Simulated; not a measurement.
**Cs: the effect of target pressure**

Cs:

```
Cs
1.0
     3.01901   -4.33813    0.00000
     3.01901    4.33813    0.00000
    -2.57494    0.00000    4.41389
Cs
1
Cartesian
  -1.2875 0.0000 2.2069
```

This isn't the form of Cs at room conditions, which is bcc.

Alike in all runs:

```yaml
Program: an electronic-structure code
Task: relaxation of cell and atoms
Functional: r2SCAN
Potentials_or_basis: built-in PAW
Cutoff: "500 eV (not typed: the program's choice for these potentials)"
k_mesh: 6 × 6 × 6
Occupations: fermi-dirac, width 0.05 eV
Spin: no spin polarisation
```

Each run relaxes the cell or the atoms first.

```tsv
target pressure	relaxed volume (Å³/atom)
0 GPa	125.31
2 GPa	73.94
5 GPa	42.45
10 GPa	33.45
20 GPa	28.92
30 GPa	?
```

Task: What does the run with target pressure 30 GPa give?

Result: Relaxed volume 26.35 Å³/atom.

Worked out: A parabola through the other rows of the relaxed volume, of slope 16.4 Å³/atom per GPa there, extrapolates to 144.34 Å³/atom, against the run's 26.35.

Caveats: the plane-wave basis is chosen anew once the cell has moved, so the energies of steps on either side of that aren't comparable; the PAW data sets come from PBE, with cores solved anew for the run's functional, which leaves a small shift of forces and pressure; the volume moved by over 15 % (some runs).

Cost: 6 timed runs behind this (r2SCAN cell relaxation) needed 22 to 62 s of wall time each (median 53 s), on 2 threads of Intel Xeon 6975P-C (Granite Rapids). Launch command: `dft run input.yaml --threads 2 --pin off --max-ram 5632MiB --backend cpu --events-out ev --progress --plain --runs-dir out`. The hosts were shared, so the times are rough. The program was a development build.
